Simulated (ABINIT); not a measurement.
Crystal: TaC.

```
Ta C
1.0
     0.00000    2.22300    2.22300
     2.22300    0.00000    2.22300
     2.22300    2.22300    0.00000
Ta C
1 1
Direct
  0.00000 0.00000 0.00000
  0.50000 0.50000 0.50000
```

Base run:

* Program: ABINIT 10.8.3 (patched build)
* Functional: AM05
* Potentials or basis: JTH PAW PBE v2.0
* Cutoff: 626 eV
* k mesh: 10 × 10 × 10
* Occupations: fermi-dirac, width 0.05 eV
* Spin: no spin polarisation

Its results: band gap on the k mesh none (metal or under the smearing width); pressure -3.3 GPa.

Task: The run is repeated on the same cell with these changes: functional from AM05 to PBE. What comes out?

Result: Band gap on the k mesh none (metal or under the smearing width); pressure 6.4 GPa.

PBE binds less tightly than AM05, so the same cell stands under more pressure.

Caveats: the PAW data sets were made with another functional, which shifts forces and pressure a little (some runs).

Wall time of the runs with 2 atoms in the input: PBE single point, 22 s; AM05 single point, 24 s. They ran on one thread of Arm Neoverse V1. Launch command: `abinit run.abi > log 2>&1`. Each time covers all that its run computed. The hosts were shared, so the times are rough.
